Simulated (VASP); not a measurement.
TiRh:

```xyz
2
Lattice="2.9880 0.0000 0.0000 0.0000 2.9880 0.0000 0.0000 0.0000 3.3500" Properties=species:S:1:pos:R:3 pbc="T T T"
Rh    0.0000    0.0000    0.0000
Ti    1.4940    1.4940    1.6750
```

```yaml
Program: VASP 6.6.1
Task: single point
Functional: PBE
Potentials_or_basis: VASP PAW PBE potentials, release 64 (Rh_pv, Ti_sv)
Cutoff: 520 eV
k_mesh: 9 × 9 × 8
Occupations: fermi-dirac, width 0.05 eV
Spin: no spin polarisation
```

On this cell: pressure 0.5 GPa; largest force under 0.003 eV/Å; band gap on the k mesh none (metal or under the smearing width).

The same run follows on a disturbed copy (atoms moved at random, drawn with an rms of 0.05 Å):

```xyz
2
Lattice="2.9880 0.0000 0.0000 0.0000 2.9880 0.0000 0.0000 0.0000 3.3500" Properties=species:S:1:pos:R:3 pbc="T T T"
Rh   -0.0199    0.0004    0.0289
Ti    1.4587    1.4967    1.7051
```

**Question.** What does the disturbed cell give?

**Answer.** The energy (extrapolated to zero smearing) moves by +0.2 meV/atom; pressure 0.5 GPa; largest force 0.062 eV/Å; band gap on the k mesh none (metal or under the smearing width).

Forces in eV/Å, atoms in the order of the input:
```
Rh  -0.061  0.009  0.005
Ti   0.061 -0.009 -0.005
```

Stress tensor (GPa, compression positive):
```
-0.44  0.00  0.00
 0.00 -0.42  0.00
 0.00  0.00  2.36
```

Run times: of two timed runs behind this (PBE single point; inputs of 2 atoms), the shorter needed 25 s of wall time and the longer 2 min, on one MPI rank of Intel Xeon Platinum 8488C (Sapphire Rapids). Launch command: `mpirun -np 1 vasp_std > vasp.out`. The hosts were shared with other jobs.
